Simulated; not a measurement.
KNi2S2:

```
Ni K S
1.0
    -1.89550    1.89550    6.41450
     1.89550   -1.89550    6.41450
     1.89550    1.89550   -6.41450
Ni K S
2 1 2
Direct
  0.25000 0.75000 0.50000
  0.75000 0.25000 0.50000
  0.00000 0.00000 0.00000
  0.64000 0.64000 0.00000
  0.36000 0.36000 0.00000
```

Base run:

```yaml
Program: an electronic-structure code
Functional: BLYP
Potentials_or_basis: built-in PAW
Cutoff: "420 eV (not typed: the program's choice for these potentials)"
k_mesh: 10 × 10 × 10
Occupations: fermi-dirac, width 0.05 eV
Spin: collinear spin, ferromagnetic start
Starting_moments: "[1.0, 1.0, 0.0, 0.0, 0.0] μB"
```

Its results: band gap on the k mesh none (metal or under the smearing width); pressure 1.2 GPa; net moment 2.47 μB per cell; site moments Ni +0.95; K +0.01; S +0.20 μB; largest force 0.852 eV/Å.

Task: The run is repeated on the same cell with these changes: functional from BLYP to revPBE. What comes out?

Result: Band gap on the k mesh none (metal or under the smearing width); pressure -1.0 GPa; net moment 2.60 μB per cell; site moments Ni +1.01; K +0.01; S +0.21 μB; largest force 1.124 eV/Å.

Caveats: the PAW data sets come from PBE, with cores solved anew for the run's functional, which leaves a small shift of forces and pressure; forces of over 1 eV/Å show positions far from the minimum, so gaps and moduli don't describe the material at rest (some runs).

Wall-clock times with 5 atoms in the input: BLYP band structure, 29 s; revPBE band structure, 31 s. They ran on 2 threads of Intel Xeon 6975P-C (Granite Rapids). Launch command: `dft run input.yaml --threads 2 --pin off --max-ram 5632MiB --backend cpu --events-out ev --progress --plain --runs-dir out`. The times give a sense of scale, and aren't a controlled comparison. The hosts were shared, and the program was a development build.
